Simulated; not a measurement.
Geometry optimisation: input, command and trajectory.

```yaml
crystal:
  lattice:
    - [2.9801442013, 0.0, 0.0]
    - [0.0, 2.9801442013, 0.0]
    - [0.0, 0.0, 2.9801442013]
  atoms:
    - { symbol: Sc, position: [0.5, 0.5, 0.5] }
    - { symbol: Pt, position: [0.0, 0.0, 0.0] }
basis:
  ecutwfc: 500
kpoints:
  mp_grid: { grid: [14, 14, 14] }
hamiltonian:
  xc: r2scan
scf:
  occupations: { method: gaussian, width: 0.1 }
output:
  forces: true
  stress: true
  eigenvalues: true
relax:
  adjacent_minimum: "off"
  f_tol: 0.008
  max_steps: 50
  cell: { stress_tol: 0.08, p_target: 90.0 }
```

```bash
dft run input.yaml --threads 1 --pin off --max-ram 2560MiB --backend cpu --events-out ev --progress --plain --runs-dir out
```

Computed with DFT r2SCAN, scalar-relativistic, plane waves, PAW.

Of 5 frames 5 are shown, positions in Å and forces in eV/Å; the SCF threshold varies from step to step. Steps run on the plane waves of an earlier cell, with a Pulay correction in the pressure. The basis is chosen afresh for the last frame, the zero of the energies, and at times for earlier ones too; energy and pressure step there, also at an unchanged geometry. The relaxation lowers the enthalpy F + PV at the target pressure, so the free energy itself can rise. The mark taken_back stands on steps that the optimiser undid.

```xyz
2
Lattice="2.9801 0.0000 0.0000 0.0000 2.9801 0.0000 0.0000 0.0000 2.9801" Properties=species:S:1:pos:R:3:forces:R:3 pbc="T T T" step=1 free_energy_over_end_meV_per_atom=-137.99 pressure_GPa=81.12
Sc    1.4901    1.4901    1.4901    0.0000    0.0000    0.0000
Pt    0.0000    0.0000    0.0000    0.0000    0.0000    0.0000
2
Lattice="2.9305 0.0000 0.0000 0.0000 2.9305 0.0000 0.0000 0.0000 2.9305" Properties=species:S:1:pos:R:3:forces:R:3 pbc="T T T" step=2 free_energy_over_end_meV_per_atom=237.33 pressure_GPa=104.87 taken_back
Sc    1.4653    1.4653    1.4653    0.0000    0.0000    0.0000
Pt    0.0000    0.0000    0.0000    0.0000    0.0000    0.0000
2
Lattice="2.9612 0.0000 0.0000 0.0000 2.9612 0.0000 0.0000 0.0000 2.9612" Properties=species:S:1:pos:R:3:forces:R:3 pbc="T T T" step=3 free_energy_over_end_meV_per_atom=-4.55 pressure_GPa=89.73
Sc    1.4806    1.4806    1.4806    0.0000    0.0000    0.0000
Pt    0.0000    0.0000    0.0000    0.0000    0.0000    0.0000
2
Lattice="2.9606 0.0000 0.0000 0.0000 2.9606 0.0000 0.0000 0.0000 2.9606" Properties=species:S:1:pos:R:3:forces:R:3 pbc="T T T" step=4 free_energy_over_end_meV_per_atom=-0.18 pressure_GPa=90.01
Sc    1.4803    1.4803    1.4803    0.0000    0.0000    0.0000
Pt    0.0000    0.0000    0.0000    0.0000    0.0000    0.0000
2
Lattice="2.9606 0.0000 0.0000 0.0000 2.9606 0.0000 0.0000 0.0000 2.9606" Properties=species:S:1:pos:R:3:forces:R:3 pbc="T T T" step=5 free_energy_over_end_meV_per_atom=0.00 pressure_GPa=90.00
Sc    1.4803    1.4803    1.4803    0.0000    0.0000    0.0000
Pt    0.0000    0.0000    0.0000    0.0000    0.0000    0.0000
```

It took 70 s on 1 thread of Arm Neoverse N1, on a shared host, peak memory 0.43 GiB.

Spin–orbit coupling is left out, which can shift energies with elements as heavy as these.